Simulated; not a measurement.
## All-electron card of TiB

```
CELL_PARAMETERS angstrom
0.00000 2.10100 2.10100
2.10100 0.00000 2.10100
2.10100 2.10100 0.00000
ATOMIC_POSITIONS crystal
Ti 0.75000 0.75000 0.75000
B 0.00000 0.00000 0.00000
```

Atoms are numbered in the order listed.

Conventional cell: a = 4.202 Å, b = 4.202 Å, c = 4.202 Å, α = 90.00°, β = 90.00°, γ = 90.00°. Ti (atom 1) has 4 B at 1.82 Å as nearest neighbours. Around B (atom 2) lie 4 Ti at 1.82 Å.

The cell is a database entry far from equilibrium at this level of theory, probably a faulty or high-pressure entry; it serves as a test geometry alone. It is an old determination, and later ones may differ.

Spin polarisation is left out, and whether a magnetic state lies lower isn't shown here.

Methods: DFT, PBE, all-electron LAPW, scalar-relativistic; DFT, PBE, PAW with the program's default frozen-core files, scalar-relativistic.

For LAPW: a Γ-centred 13×13×13 k mesh, Fermi–Dirac smearing of 0.05 eV, basis error target 0.25 meV/atom, no spin polarisation. PAW takes a cutoff of 420 eV at this cell. The runs share mesh, smearing and spin set-up. Values come from LAPW unless marked.

- Pressure at this cell: 119.9 GPa
- Band gap: none: with an odd electron count and no spin polarisation the bands can't all be full, a metal in this set-up (spin order or a larger cell could open a gap)
- Density of states at the Fermi level (0.2 eV bin): 0.94 states/eV per cell
- Löwdin charges (with 0.03 e of the cell spilling out of the atomic basis, so their sizes and signs hang on that basis): Ti1 0.50, B2 -0.47 e
- Bader charges (from the PAW run): Ti1 +0.89, B2 -0.89 e
- Volume per atom: 62.6 bohr³

Time and hardware: of two timed runs behind this (inputs of 2 atoms), the shorter took 12 s of wall time and the longer 17 s, on one thread (processor not recorded). The program was a development build.
